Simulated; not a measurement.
**Li₂CuO₂ (Immm): does the start matter?**

Level of theory: PBEsol+U, U_eff = 7.0 eV (Dudarev form) on Cu d, fully localised double counting, scalar-relativistic datasets, 420 eV, PAW set soft_2 (made for PBE), 8×8×8 mesh, Gaussian smearing of 0.05 eV; plane-wave PAW code unnamed.

```
Li Cu O
1.0
    -1.43011    1.82724    4.68870
     1.43011   -1.82724    4.68870
     1.43011    1.82724   -4.68870
Li Cu O
2 1 2
Cartesian
  0.0000 1.8272 2.6904
  1.4301 0.0000 1.9983
  0.0000 1.8272 0.0000
  0.0000 0.0000 3.3543
  0.0000 0.0000 6.0231
```

The structure is that of a cell as deposited in COD, unrelaxed.

Cell and atoms stay fixed, and the cell was started in 11 ways, without spin–orbit coupling. The starts were built for 9 d electrons on Cu, a formal count that the converged states needn't keep. Starting moments of the plain starts: Cu3 1.00 μB (atoms counted from 1).

Energies count from the lowest free state found; constrained states (a lock kept on the moments, or spin off) can lie above or below free ones. A natural orbital (eigenvector of a shell's occupation matrix) is counted as filled above 0.75 (0.9 in a metal) and as partly filled from 0.35 up to that; ↑ and ↓ are the spin channels.

| state | reached from | ΔE (meV/atom) | gap (eV) | P (GPa) | cell spin moment (μB) | site spin moments (μB) | shell filling | Hubbard energy (eV/cell) | flags |
| --- | --- | --- | --- | --- | --- | --- | --- | --- | --- |
| 1 | natural orbitals of the symmetric run, filled by rank; random orbitals: single harmonics, high spin (draw 1); from atoms, default search; 8 more | 0.0 | 0.96 | -0.3 | 1.00 | Cu 0.60; O 0.18 | Cu 5↑ 4↓(+1 partly), 9.38 e | 1.06 | – |

The lowest free state (state 1) has a gap of 0.96 eV and a whole-number cell moment of 1 μB, as a collinear insulator must have. Its natural occupations are Cu3 spin up: 0.98 0.99 1.00 1.00 1.00; Cu3 spin down: 0.44 0.98 1.00 1.00 1.00. Since all bands are wholly filled or empty, the fractional occupations (0.44) come from mixing of the shell with the neighbours' orbitals (covalency), not from partly filled bands.

All 11 free starts end within 3 meV/atom of the lowest, so here the result hardly hangs on the start.

With one Cu ion in the cell, Cu moments can't oppose each other.

In the lowest free state the fixed cell carries forces up to 0.22 eV/Å; relaxing would change energies and could change the order of close states.

Other starts might reach a lower state still. The value of U was drawn from a range and not derived for this compound; another value can change gaps, moments and the order of states. A gap on the mesh alone may shrink between mesh points.

Time and hardware: 11 timed runs behind this (inputs of 5 atoms) took 8.4 to 49 s of wall time each (median 19 s), on 4 threads of Arm Neoverse V2. Launch command: `dft run input.yaml --threads 4 --pin off --max-ram 6144MiB --backend cpu --events-out ev --progress --plain --runs-dir out`. The hosts were shared, so the times are rough. The program was a development build.
